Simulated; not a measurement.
**HfTaN2: the effect of target pressure**

HfTaN2:

```
Ta Hf N
1.0
     1.58632    0.91586    5.13439
    -1.58632    0.91586    5.13439
     0.00000   -1.83172    5.13439
Ta Hf N
1 1 2
Direct
  0.50000 0.50000 0.50000
  0.00000 0.00000 0.00000
  0.74970 0.74970 0.74970
  0.25030 0.25030 0.25030
```

The cell comes from a database or a generator and needn't be the stable form of this composition.

Alike in all runs:

```yaml
Program: an electronic-structure code
Task: relaxation of cell and atoms
Functional: PBEsol
Potentials_or_basis: all-electron LAPW, scalar-relativistic
Basis_error_allowed: 0.002 eV/atom
k_mesh: 10 × 10 × 10
Occupations: fermi-dirac, width 0.05 eV
Spin: no spin polarisation
```

Each run relaxes the cell or the atoms first.

```csv
target pressure,relaxed volume (Å³/atom)
0 GPa,10.90
5 GPa,10.74
10 GPa,10.59
20 GPa,?
30 GPa,10.07
```

Q: What does the run with target pressure 20 GPa give?

A: Relaxed volume 10.31 Å³/atom.

Worked out: In Murnaghan's law V^(-B') rises as a straight line in P. The other rows fit best with B' = 3.4, V0 = 10.90 Å³/atom and B0 = 330 GPa, which gives 10.32 Å³/atom at 20 GPa, against the run's 10.31.

Timing: 5 timed runs behind this (PBEsol cell relaxation; inputs of 4 atoms) took 3.7 to 4 min of wall time each (median 3.8 min), on 2 threads of Arm Neoverse V2. Launch command: `dft run input.yaml --threads 2 --pin off --max-ram 8192MiB --backend cpu --events-out ev --progress --plain --runs-dir out`. The hosts were shared, and the program was a development build.
